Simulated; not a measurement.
This script for a single point of Li (distorted cell) with the Python package of the program (0.2.0) holds a mistake.

Script `run_scf.py`:
```python
# -*- coding: utf-8 -*-
"""SCF run for Li with displaced atoms."""

from collections import Counter
from pathlib import Path

import dft as az
import numpy as np
from pymatgen.core import Structure

cell = (
    az.Lattice.of((4.94887, 0.0, 0.0), (-2.47443, 4.28584, 0.0), (0.0, 0.0, 2.88884))
    .atom("Li", (0.99841, 0.99571, 0.00172))
    .atom("Li", (0.66244, 0.33191, 0.50166))
    .atom("Li", (0.32743, 0.66661, 0.50609))
)

# settings of the run
base = (
    cell
    .pseudopotentials("paw")
    .basis(19 * az.Ha)
    .scf(tolerance=1e-07)
    .kpoints(4, 4, 5)
    .occupations(az.OccupationsMethod.METHFESSEL_PAXTON, width=0.15)
    .functional("PBEsol")
    .density_of_states(energy_step=0.05, method="smearing", broadening_width=0.15, projected=True)
    .forces()
    .density()
    .potential()
    .electron_localization_function()
    .output_files(volumetric_format="npy")
)
history = []
res = base.session().plan().execute(on_event=lambda event: history.append(event["data"]["dr2_ev"]) if event["event"] == "scf_iter" else None)
r = res.report
print("density residual by iteration (eV):", " ".join(f"{value:.1e}" for value in history[:40]))

energy = r["free_energy_ev"]
print("Li: {:.6f} eV = {:.6f} Ry = {:.6f} Ha".format(energy, energy / 13.605693, energy / 27.211386))
print("Fermi level {:.4f} eV, {} k-points, {} symmetry operations".format(r["fermi_energy_ev"], r["n_kpoints"], r["n_symmetry_ops"]))

dos = res.density_of_states()
energy = np.asarray(dos.energies_ev) - dos.fermi_ev
projected = res.projected_density_of_states()
# electrons in each projected shell, from the curves below the Fermi level
step = energy[1] - energy[0]
for index, site in enumerate(projected.sites):
    for shell in site.shells:
        curve = sum(np.sum(part.g_bin_mean_per_ev, axis=0) for part in shell.curves)
        print(f"site {index} {site.species:2s} {shell.label:3s} filled {curve[energy <= 0].sum() * step:7.3f}  at E_F {np.interp(0, energy, curve):7.3f} /eV")

terms = r["components"]
print({name: round(terms[name], 3) for name in ("e_kinetic", "e_hartree", "e_xc", "e_local", "e_nonlocal")})

# forces in eV per angstrom
forces = np.array(r["forces_ev_ang"])
norms = np.linalg.norm(forces, axis=1)
print("largest force {:.4f} eV/A on atom {}".format(norms.max(), norms.argmax()))
print(np.array2string(forces, precision=4, suppress_small=True))

folder = Path(res.write_results("fields"))
print("densities in e/A^3, potentials in eV, ELF without unit")
for name in sorted(p.name for p in folder.glob("*.npy")):
    field = np.load(folder / name)
    print(f"{name:16s} {str(field.shape):16s} min {field.min():10.4f}  mean {field.mean():10.4f}  max {field.max():10.4f}")

final = Structure(res.lattice.cell_ang, [s.symbol for s in res.lattice.sites], [s.position_frac for s in res.lattice.sites])
# shortest distances, periodic images included
shortest = {}
for site, neighbours in zip(final, final.get_all_neighbors(5.0)):
    for other in neighbours:
        pair = "-".join(sorted((site.specie.symbol, other.specie.symbol)))
        shortest[pair] = min(shortest.get(pair, 9e9), other.nn_distance)
for pair, distance in sorted(shortest.items(), key=lambda item: item[1]):
    print(f"shortest {pair:6s} {distance:.4f} A")
```

Output of `python run_scf.py`:
```text
Traceback (most recent call last):
  File "run_scf.py", line 21, in <module>
    .pseudopotentials("paw")
     ^^^^^^^^^^^^^^^^
AttributeError: 'Crystal' object has no attribute 'pseudopotentials'
```

What is wrong, and how is it mended?

The fault: settings are called on the crystal, without .calculation(). Mended:

```diff
--- before
+++ after
@@ -19,3 +19,3 @@
 base = (
-    cell
+    cell.calculation()
     .pseudopotentials("paw")
```

The mended script runs so:

`python run_scf.py` gives:
```text
density residual by iteration (eV): 9.5e-04 1.0e-04 5.7e-07 5.1e-08 9.6e-10
Li: -608.944140 eV = -44.756569 Ry = -22.378285 Ha
Fermi level 0.8004 eV, 42 k-points, 1 symmetry operations
site 0 Li 1S  filled   1.980  at E_F   0.002 /eV
site 0 Li 2S  filled   0.964  at E_F   0.527 /eV
site 1 Li 1S  filled   1.977  at E_F   0.002 /eV
site 1 Li 2S  filled   0.907  at E_F   0.625 /eV
site 2 Li 1S  filled   1.977  at E_F   0.002 /eV
site 2 Li 2S  filled   0.907  at E_F   0.625 /eV
{'e_kinetic': 63.439, 'e_hartree': 117.793, 'e_xc': -29.631, 'e_local': -397.122, 'e_nonlocal': -99.579}
largest force 0.0397 eV/A on atom 0
[[-0.0341  0.02    0.0035]
 [ 0.0021 -0.0025 -0.0036]
 [ 0.032  -0.0175  0.0001]]
densities in e/A^3, potentials in eV, ELF without unit
elf.npy          (40, 40, 24)     min     0.0178  mean     0.4259  max     0.9990
rho.npy          (40, 40, 24)     min     0.0500  mean     0.1469  max     9.4223
v_es.npy         (40, 40, 24)     min   -41.8910  mean     0.2749  max     4.1009
v_tot.npy        (40, 40, 24)     min   -60.2065  mean    -6.4638  max    -2.3476
shortest Li-Li  2.8501 A
```

Total energies depend on the potentials; only differences at equal settings carry meaning. A total without «per atom» is that of the cell as typed. The energy terms are those on the plane-wave grid, with the one-centre PAW part apart; the terms shown are only some of the summands, so they needn't add up to F. The mesh is modest for a metal, so energies can be off by several to tens of meV an atom and pressures by half a GPa or more; differences at equal mesh fare better. Only differences from the Fermi energy are physical; the zero of the scale is a convention. Projections exist only for the shells that the potentials hold, some of them semicore, and samples at single energies can miss narrow peaks. Grid values close to the nuclei reflect the PAW or pseudopotential construction, not the all-electron fields. The cell is a database structure, distorted on purpose. The computed bands are complete only to about 4.6 eV above the Fermi level; beyond that the density of states is undercounted. Hardware and time: 4.9 s on 1 thread of Arm Neoverse V1 (shared host), peak memory 0.4 GiB.

(A comment or docstring line of the script was reworded after the run, the code is as it ran; lines on the test bed's own set-up are left out of the output.)
